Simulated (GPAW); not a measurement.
# Cd2SeS in GPAW: convergence with bands over the usual count

The system is Cd2SeS.

```
Cd Se S
1.0
     4.29765    0.00000    0.00000
    -2.14883    3.72188    0.00000
     0.00000    0.00000    7.00787
Cd Se S
2 1 1
Direct
  0.33333 0.66667 0.00964
  0.00000 0.00000 0.49023
  0.33333 0.66667 0.62575
  0.00000 0.00000 0.12238
```

The cell comes from a database or a generator and needn't be the stable form of this composition.

- Program: GPAW 26.7.0
- Task: convergence study
- Functional: PBE
- Potentials or basis: GPAW PAW data sets (gpaw-data 1.2.1)
- Cutoff: 600 eV
- Basis: pw
- k mesh: 5 × 5 × 3
- Occupations: fermi-dirac, width 0.05 eV
- Spin: no spin polarisation

These are the settings of the first run; the series varies bands over the usual count, with any setting tied to it.

Hardware: 1 thread of Arm Neoverse V2, on a shared host.

| bands over the usual count | energy less the tightest run, at zero smearing (meV/atom) | SCF cycles | CPU time (s) | peak memory (GiB) |
| --- | --- | --- | --- | --- |
| 0.72 | 0.00 | 11 | 15 | 0.19 |
| 0.8 | 0.00 | 11 | 17 | 0.19 |
| 0.9 | 0.00 | 11 | 19 | 0.2 |
| 1 | 0.00 | 11 | 21 | 0.2 |
| 1.3 | 0.00 | 11 | 26 | 0.21 |
| 1.7 | 0.00 | 11 | 34 | 0.22 |
| 2.5 | 0.00 | 11 | 55 | 0.24 |

Against the tightest run, the energy stays within 1 meV/atom from 0.72 on. The tightest run that finished is the yardstick and may itself not be fully converged.

Caveat, for the tightest run too: the k mesh is coarse.
